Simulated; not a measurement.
The system is TiRh.

```xyz
2
Lattice="3.1152 0.0000 0.0000 0.0000 3.1152 0.0000 0.0000 0.0000 3.1152" Properties=species:S:1:pos:R:3 pbc="T T T"
Rh    0.0000    0.0000    0.0000
Ti    1.5576    1.5576    1.5576
```

The cell comes from a database or a generator and needn't be the stable form of this composition.

* Program: an electronic-structure code
* Task: single point
* Functional: PBE
* Potentials or basis: built-in PAW
* Cutoff: 420 eV (not typed: the program's choice for these potentials)
* k mesh: 9 × 9 × 9
* Occupations: fermi-dirac, width 0.05 eV
* Spin: no spin polarisation

On this cell: pressure -0.9 GPa; largest force zero by symmetry; band gap on the k mesh none (metal or under the smearing width).

The same run follows on a disturbed copy (atoms moved at random, drawn with an rms of 0.05 Å):

```
Rh Ti
1.0
     3.11520    0.00000    0.00000
     0.00000    3.11520    0.00000
     0.00000    0.00000    3.11520
Rh Ti
1 1
Cartesian
  -0.0292 0.0282 0.0481
  1.5810 1.5495 1.5142
```

**Question.** What changes?

**Answer.** The energy (extrapolated to zero smearing) moves by +12.1 meV/atom; pressure -0.2 GPa; largest force 0.436 eV/Å; band gap on the k mesh none (metal or under the smearing width).

Forces in eV/Å, atoms in the order of the input:
```
Rh   0.206 -0.143 -0.356
Ti  -0.206  0.143  0.356
```

Stress tensor (GPa, compression positive):
```
-0.08 -0.07 -0.16
-0.07  0.04  0.11
-0.16  0.11 -0.59
```

Timing: of two timed runs behind this (PBE single point; inputs of 2 atoms), the shorter took 1.3 s of wall time and the longer 7.5 s, on 2 threads of Arm Neoverse V2. Launch command: `dft run input.yaml --threads 2 --pin off --max-ram 5120MiB --backend cpu --events-out ev --progress --plain --runs-dir out`. The hosts were shared with other jobs. The program was a development build.
